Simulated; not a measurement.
## Computed properties of SrPb₃

```
CELL_PARAMETERS angstrom
4.95500 0.00000 0.00000
0.00000 4.95500 0.00000
0.00000 0.00000 5.02500
ATOMIC_POSITIONS crystal
Sr 0.00000 0.00000 0.00000
Pb 0.50000 0.50000 0.00000
Pb 0.00000 0.50000 0.50000
Pb 0.50000 0.00000 0.50000
```

Atoms are numbered in the order listed.

The cell is COD entry 1523141, as deposited and not checked against the literature; nothing was relaxed. It is an old determination, and later ones may differ.

Spin–orbit coupling is left out, though it moves levels of the heavy atoms by tenths of an eV or more.

Methods: DFT, LDA, all-electron LAPW, scalar-relativistic; DFT, LDA, PAW with the program's default frozen-core files, scalar-relativistic.

For LAPW: a Γ-centred 7×7×7 k mesh, Fermi–Dirac smearing of 0.03 eV, basis error target 1 meV/atom, no spin polarisation. PAW takes a cutoff of 420 eV at this cell (files made with PBE, cores remade for this functional). The runs share mesh, smearing and spin set-up. Values come from LAPW unless marked.

```yaml
Bader_charges_from_the_PAW_run: Sr1 +1.17, Pb2 -0.40, Pb3 -0.38 e
Volume_per_atom: 30.84 Å³
```

Task: Give the computed value. Löwdin charges (with 0.32 e of the cell spilling out of the atomic basis, so their sizes and signs hang on that basis).

Result: Sr1 1.67, Pb2 -0.46, Pb3 -0.44 e.

Task: Density of states at the Fermi level (0.2 eV bin): what does the calculation give?

Result: 1.07 states/eV per cell.

Task: Pressure at this cell: what does the calculation give?

Result: -2.44 GPa.

Task: Give the computed value. Band gap.

Result: none: bands cross the Fermi level, a metal.

Task: Stress xx, yy, zz (compression positive): what does the calculation give?

Result: -2.32, -2.32, -2.69 GPa.

Cost: of two timed runs behind this (inputs of 4 atoms), the shorter took 52 s of wall time and the longer 2.7 min, on one thread of Arm Neoverse V1. Launch command: `dft run input.yaml --threads 1 --pin off --max-ram 4096MiB --backend cpu --events-out ev --progress --plain --runs-dir out`. The hosts were shared, and the program was a development build.
